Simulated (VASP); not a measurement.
Crystal: MnPt.

```
Pt Mn
1.0
     2.83000    0.00000    0.00000
     0.00000    2.83000    0.00000
     0.00000    0.00000    3.66000
Pt Mn
1 1
Direct
  0.50000 0.50000 0.50000
  0.00000 0.00000 0.00000
```

| Item | Value |
| --- | --- |
| Program | VASP 6.6.1 |
| Task | relaxation of cell and atoms |
| Functional | PBEsol |
| Dispersion | D3 |
| Potentials or basis | VASP PAW PBE potentials, release 64 (Pt, Mn_pv) |
| Cutoff | 600 eV |
| k mesh | 9 × 9 × 7 |
| Occupations | fermi-dirac, width 0.05 eV |
| Spin | collinear spin, ferromagnetic start |
| Starting moments | [0.0, 4.0] μB |

At the start: pressure -8.8 GPa; volume 14.66 Å³/atom.

Where does the relaxation end?

Over 8 steps the energy falls by 23.5 meV/atom and the volume is 13.88 Å³/atom (-5.3 %); space group P4/mmm (No. 123, to 0.05 Å); moment 3.97 μB per cell.

The path:
| step | energy change (eV) | largest force (eV/Å) | pressure (GPa) | volume (Å³) |
| --- | --- | --- | --- | --- |
| 1 | 0.0000 | 0.0000 | -8.84 | 29.31 |
| 2 | 0.0195 | 0.0000 | 12.04 | 26.01 |
| 3 | -0.0469 | 0.0000 | -0.22 | 27.78 |
| 4 | -0.0469 | 0.0000 | -0.07 | 27.74 |
| 5 | -0.0469 | 0.0000 | 0.25 | 27.71 |
| 6 | -0.0470 | 0.0000 | -0.28 | 27.79 |
| 7 | -0.0470 | 0.0000 | -0.17 | 27.76 |
| 8 | -0.0470 | 0.0000 | -0.02 | 27.76 |

Final structure:
```
Pt Mn
1.0
     2.78760    0.00000    0.00000
     0.00000    2.78760    0.00000
     0.00000    0.00000    3.57183
Pt Mn
1 1
Direct
  0.50000 0.50000 0.50000
  0.00000 0.00000 0.00000
```

Caveat: the PAW data sets were made with another functional, which shifts forces and pressure a little; pairwise dispersion overbinds metals, which lowers pressure and volume.

Run time: the PBEsol+D3 cell relaxation behind this (2 atoms in its input) took 4.3 min (wall time) on one MPI rank of Intel Xeon Platinum 8375C (Ice Lake). Command: `mpirun -np 1 vasp_std > vasp.out`. The host was shared with other jobs.
